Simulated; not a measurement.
The system is SnAs.

```
Sn As
1.0
     0.00000    2.84050    2.84050
     2.84050    0.00000    2.84050
     2.84050    2.84050    0.00000
Sn As
1 1
Direct
  0.00000 0.00000 0.00000
  0.50000 0.50000 0.50000
```

* Program: an electronic-structure code
* Task: relaxation of cell and atoms
* Functional: BLYP
* Dispersion: D4
* Potentials or basis: all-electron LAPW, scalar-relativistic
* Basis error allowed: 0.001 eV/atom
* k mesh: 8 × 8 × 8
* Occupations: fermi-dirac, width 0.05 eV
* Spin: no spin polarisation

At the start: volume 22.92 Å³/atom.

Q: How do energy, volume and symmetry change on relaxing?

A: Over 5 steps the energy falls by 16.5 meV/atom and the volume is 24.27 Å³/atom (+5.9 %); space group Fm-3m (No. 225, to 0.05 Å).

The path:
```tsv
step	energy change (eV)	largest force (eV/Å)	volume (Å³)
1	0.0000	0.0000	45.84
2	-0.0096	0.0000	51.03
3	-0.0328	0.0000	48.78
4	-0.0331	0.0000	48.53
5	-0.0331	0.0000	48.53
```

Final structure:
```
Sn As
1.0
     0.00000    2.89515    2.89515
     2.89515    0.00000    2.89515
     2.89515    2.89515    0.00000
Sn As
1 1
Direct
  0.00000 0.00000 0.00000
  0.50000 0.50000 0.50000
```

Run time: the BLYP+D4 cell relaxation behind this (2 atoms in its input) needed 8 s of wall time on one thread of AMD EPYC 9R45 (Zen 5), with a peak memory of 0.35 GiB. The host was shared with other jobs. The program was a development build.
